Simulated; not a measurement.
Trial structure of Mg2ZnO3, not yet relaxed:

```
Mg Zn O
1.0
     2.67437   -3.27207    0.00000
     2.67437    3.27207    0.00000
     0.00000    0.00000    4.12788
Mg Zn O
2 1 3
Direct
  0.00000 0.50000 0.00000
  0.50000 0.00000 0.00000
  0.00000 0.00000 0.00000
  0.26356 0.26356 0.00000
  0.73644 0.73644 0.00000
  0.00000 0.00000 0.50000
```

Theory: DFT PBE, scalar-relativistic, plane waves, PAW. Settings: cutoff 420 eV, Γ-centred mesh 4×4×4 on the computed 6-atom cell, Gaussian smearing of 0.10 eV; no spin polarisation.

Energies over the elements count from the elements' standard structures at the same level (O₂ as a molecule), with no fitted energy shifts.

**Question.** How far from equilibrium is it?

**Answer.** The pressure is 113.3 GPa (the mean over three directions, positive in compression), the largest force is 25.04 eV/Å, and the energy is +1.55 eV/atom against the elements. The shortest distance is 1.41 Å, so close that the PAW spheres overlap strongly and these values are rough.

**Question.** How much does it gain on relaxing, and where does it end?

**Answer.** Relaxing gains about 2.7 eV/atom in 38 ionic steps and ends at −1.188 eV/atom on the finer mesh. The symmetry stays Cmmm (No. 65). The volume per atom grows by 89.4 %, from 12.0 to 22.8 Å³. The shortest distance goes from 1.41 Å (Zn–O) to 1.81 Å (Mg–O). Conventional cell: a = 7.207 Å, b = 10.422 Å, c = 3.644 Å. Mg has 2 O at 1.81 Å; Zn has 2 O at 1.82 Å; O on a site of symmetry m2m has 2 Mg at 1.81 Å; 1 more site not described.

The last run used a 6×6×10 mesh (in the run's order of axes) for its 6-atom cell and Gaussian smearing of 0.02 eV. The relaxation can't lower the symmetry of the start. Symmetry constrained the relaxation, so the result can be a saddle point. Another cell of Mg2ZnO3 relaxed alike, in P-3m1 (a Materials Project cell), lies 1.03 eV/atom lower, so this cell isn't the stable form at this level.

Wall-clock times with 6 atoms in the input, where recorded: PBE single point (2 runs), 4 to 18 s each; PBE cell relaxation (4 runs), 26 s to 3.7 min each. They ran on one thread of Intel Xeon at 2.7 GHz. Launch command: `dft run input.yaml --threads 1 --pin off --max-ram 2560MiB --backend cpu --events-out ev --progress --plain --runs-dir out`. This isn't a like-for-like benchmark. The hosts were shared, and the program was a development build.
